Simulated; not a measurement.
Structure: Ba2TaBiO6 (C2/m) from a database structure, at its r2SCAN minimum. Ba has 12 O at 2.70–3.42 Å; Ta has 6 O at 2.00 Å; Bi has 6 O at 2.34–2.35 Å; O has 1 Ta at 2.00 Å and 1 Bi at 2.34 Å and 4 Ba at 2.80–3.30 Å; O has 1 Ta at 2.00 Å and 1 Bi at 2.35 Å and 4 Ba at 2.70–3.42 Å.

Space group C2/m (No. 12). a = 10.461 Å, b = 6.046 Å, c = 6.109 Å, α = 90.00°, β = 125.28°, γ = 90.00°
```csv
atom,site,symmetry,x,y,z
Ba,4i,m,0.2488,0.0000,0.2442
Ta,2b,2/m,0.0000,0.5000,0.0000
Bi,2c,2/m,0.0000,0.0000,0.5000
O,8j,1,0.4652,0.7678,0.1926
O,4i,m,0.7712,0.5000,0.7072
```

The questions ask for values computed with a PAW code on this geometry. Spin-unpolarised throughout; all numbers are computed.

Given (6×6×6 mesh): The PBE gap is indirect, 2.52 eV (V₂ to M₂), below the direct gap of 2.57 eV at M₂.

**Question.** What does DDH-PBE0 give for the gap (4×4×4 mesh)?

**Answer.** DDH-PBE0 gives an indirect gap of 3.75 eV, from V₂ to M₂; the least direct gap is 3.81 eV at M₂. The share of exact exchange is 0.180. The gap differs by +1.23 eV from PBE's.

**Question.** How does the gap change from PBE to Hartree-Fock (4×4×4)?

**Answer.** With Hartree-Fock the valence top lies at V₂ and the conduction bottom at M₂, 10.27 eV higher; the smallest vertical gap, at M₂, is 10.34 eV. The gap differs by +7.75 eV from PBE's.

**Question.** How strongly does the crystal screen a field with clamped ions (r2SCAN)?

**Answer.** ε∞: a tensor with principal values 5.11, 5.12, 5.18. Born charges, averaged over directions: Ba +2.73, Ta +7.82, Bi +5.38, O -3.12 to -3.11 e. The program notes that the ground state's band table doesn't vouch for all the bands that the response reads.

**Question.** Relaxed again with PBEsol, is the cell stable at the zone centre, and where do its optical modes lie?

**Answer.** The zone-centre optical frequencies run from 62 to 759 cm⁻¹, none imaginary (the rest of the zone wasn't tested). The long-range field leaves the highest mode where it is. The program warns that the force constants, and all that is formed from them, aren't settled on this k mesh.

Spin-orbit coupling is left out; in compounds of Pb, Bi, Tl or Hg it can lower a gap by up to about 1 eV, split its edges or invert the bands.

The meshes of the hybrids are coarse, so their gaps aren't converged to the digits shown.

Time and hardware: 9 timed runs behind this took 18 s to 2.3 min of wall time each (median 88 s), on 2 threads of AMD EPYC 7R13 (Zen 3), plus one NVIDIA H100 GPU for 5 of the runs. For example: PBE band structure (10 atoms), 18 s on 2 threads; PBEsol phonon run, 69 s on one NVIDIA H100 GPU, with 2 threads; PBE relaxation (10 atoms), 81 s on 2 threads; PBEsol relaxation (10 atoms), 93 s on 2 threads; r2SCAN relaxation (10 atoms), 2.3 min on 2 threads. Each time covers all that its run computed. The hosts were shared, and the program was a development build.
